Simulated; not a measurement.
## TePd: experiment and calculation

**Experimental background.**

“Evidence for Unconventional Superconductivity and Nontrivial Topology in PdTe”, 2023, arxiv:2304.14453 reports, for a powder of TePd: lattice constant a 4.152 ± 0.002 Å.

“Evidence for unconventional superconductivity and nontrivial topology in PdTe”, 2023, pmc:10133450 reports, for a bulk crystal of TePd: lattice constant c 5.671 ± 0.002 Å.

The runs below are set against these values where they give the same quantity.

Theory: DFT r2SCAN, scalar-relativistic, plane waves, PAW.

Settings: cutoff 500 eV, Γ-centred mesh 12×12×8 on the computed 4-atom cell, Gaussian smearing of 0.10 eV; no spin polarisation.

Relaxed structure, symmetry kept:

```xyz
4
Lattice="4.1823 0.0000 0.0000 -2.0911 3.6220 0.0000 0.0000 0.0000 5.7389" Properties=species:S:1:pos:R:3 pbc="T T T"
Te    0.0000    2.4146    1.4347
Te    2.0911    1.2073    4.3042
Pd    0.0000    0.0000    0.0000
Pd    0.0000    0.0000    2.8695
```

* Space group: P6_3/mmc (No. 194)
* Volume per atom: 21.73 Å³
* Formation energy from the elements' standard states (uncorrected): -0.351 eV/atom
* Generalised Kohn–Sham band gap: none (metal)
* Density of states at the Fermi level: 1.87 states/eV per cell
* Löwdin character within 0.5 eV of the Fermi level: Te 5p 59 %, Pd 4d 32 %, unprojected 5 %
* Bulk modulus: 105 GPa
* Its pressure derivative: 5.1
* Bader charges (e): Te (2 in the cell) 0.11, Pd (2 in the cell) -0.11

Spin-orbit coupling is left out, which matters for the bands of heavy elements.

Against the measured lattice constant a of TePd, 4.152 Å (powder; the paper above), the calculated 4.182 Å is off by +0.7 %. 2 values of this kind are on record (4.152 to 4.15331 Å); this one was drawn at random among those near their median, those with a stated uncertainty first. Measured lattice constant c of TePd: 5.671 Å (the paper above). This calculation gives 5.739 Å (+1.2 %). 2 values of this kind are on record (5.671 to 5.6732 Å); this one was drawn at random among those near their median, those with a stated uncertainty first. The calculation is for 0 K without zero-point motion.

Cost: 6 runs of about 13 core-minutes in all, on Arm Neoverse V2 (shared hosts).